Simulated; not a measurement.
## SCF convergence of SiO2 against the length of the Broyden history

These are results of an electronic-structure code, DFT PBE, scalar-relativistic, plane waves, PAW, not measurements.

```
Si O
1.0
     4.25738   -2.45850    0.00000
     4.25738    2.45850    0.00000
     0.00000    0.00000    5.40700
Si O
3 6
Direct
  0.47010 0.00000 0.16670
  0.52995 0.47005 0.50000
  0.00000 0.52990 0.83330
  0.26710 0.58610 0.71470
  0.85360 0.41370 0.61930
  0.58630 0.14640 0.38070
  0.14600 0.26790 0.04930
  0.41390 0.73290 0.28530
  0.73210 0.85400 0.95070
```

* plane-wave cutoff: 420 eV
* Γ-centred k-mesh: 6×6×4
* occupation rule: Gaussian smearing, 0.02 eV
* spin treatment: unpolarised

Each run starts from superposed atomic densities and uses Broyden mixing with its automatic preconditioner, at most 120 iterations and the default threshold on the density residual; only the length of the Broyden history differs.

Q: Order these values of the length of the Broyden history from fewest iterations to most.
A. 16
B. 2
C. 5
D. 1

A: A (8 iterations), C (9 iterations), B (10 iterations), D (13 iterations).

```csv
length of the Broyden history,iterations,converged,"density residual (eV) at iterations 1, 3, 5"
1,13,yes,30 0.4 0.0018
2,10,yes,30 0.4 0.0017
5,9,yes,30 0.4 0.00071
16,8,yes,30 0.24 0.00011
```

Cost: 4 runs of about 2.4 core-minutes in all, on Intel Xeon Processor @ 2.50GHz (Skylake/Cascade Lake) (shared hosts).